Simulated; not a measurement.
Runs of the program on CrClO. It takes space group Pmmn (No. 59, orthorhombic). Conventional cell: a = 3.190 Å, b = 3.867 Å, c = 7.952 Å, α = 90.00°, β = 90.00°, γ = 90.00°. Cr (site symmetry mm2) has 4 O at 1.98 to 2.03 Å as nearest neighbours. Around Cl (site symmetry mm2) lie 2 Cr at 2.32 Å. Around O (site symmetry mm2) lie 4 Cr at 1.98 to 2.03 Å. The cell is a database's computed one.

```tsv
fixed moment (μB)	pressure (GPa)	moment (μB)	largest force (eV/Å)
4.5	-5.5	4.50	(b)
9.0	11.0	9.00	1.25
7.5	4.0	7.50	0.70
6.0	(a)	6.00	0.25
3.0	-5.9	3.00	0.57
```

Alike in all rows: task single point; level PBEsol; potentials or basis built-in PAW; spin collinear, ferromagnetic start; cell as given; k mesh 7 × 6 × 3; cutoff (eV) 420; smearing fermi-dirac 0.05 eV.

Fill in the values left out.

(a) -2.6; (b) 0.50.

Caveats: this functional lacks dispersion, which binds the layers, so the pressure and a relaxed spacing across them are unreliable; the total moment is fixed, so each spin has its own Fermi level; only a ferromagnetic start was run, and an antiferromagnetic order may lie lower in energy; the PAW data sets come from PBE, with cores solved anew for the run's functional, which leaves a small shift of forces and pressure; the thresholds are loose for stress; forces of over 1 eV/Å show positions far from the minimum, so gaps and moduli don't describe the material at rest (some runs).

Run times: 5 timed runs behind this (PBEsol single point; inputs of 6 atoms) took 7.9 to 13 s of wall time each (median 8.9 s), on 2 threads of Intel Xeon Platinum 8488C (Sapphire Rapids). Launch command: `dft run input.yaml --threads 2 --pin off --max-ram 5632MiB --backend cpu --events-out ev --progress --plain --runs-dir out`. The hosts were shared, and the program was a development build.
